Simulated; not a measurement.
Computed with an electronic-structure code (plane waves, PAW, 500 eV cutoff): r²SCAN, scalar-relativistic, no spin polarisation, 10×10×10 k-mesh, Gaussian smearing of 0.05 eV. The datasets are the program's generated set soft_2.

A compound XRhSi3 has these computed properties.

| Quantity | Value |
| --- | --- |
| Space group | I4mm (No. 107) |
| Conventional cell | a = 4.273 Å, b = 4.273 Å, c = 9.857 Å, α = 90.00°, β = 90.00°, γ = 90.00° |
| Volume | 18.00 Å³/atom |
| Band gap | zero (metallic) |
| Density of states at the Fermi level | 0.36 states/(eV·atom) |
| Bader charges | X 1.54; Rh -1.42; Si -0.38, 0.13 e |
| f electrons (orthogonalised atomic orbitals) | X 0.24 |
| Formation energy from the elements (0 K, uncorrected) | -0.86 eV/atom |
| Bulk modulus (Birch–Murnaghan) | 121 GPa |
| Pressure derivative B0′ | 4.6 |

Sites: X on 2a, Rh on 2a, Si on 2a, Si on 4b.

Which element is X?
A. Ce
B. Pr
C. La
D. Cs

C. X is La, so the compound is LaRhSi3.

The chain of runs began from a structure of the Materials Project database, expanded in volume; all values here are this work's own. Such entries can be computed or ordered models and not known phases.

These numbers lack spin–orbit coupling.

Wall time of the runs with 5 atoms in the input, where recorded: r2SCAN fixed-volume relaxation (5 runs), 65 to 82 s each; r2SCAN single point, 84 s. They ran on 4 threads of Arm Neoverse V2. This isn't a like-for-like benchmark. The hosts were shared, and the program was a development build.
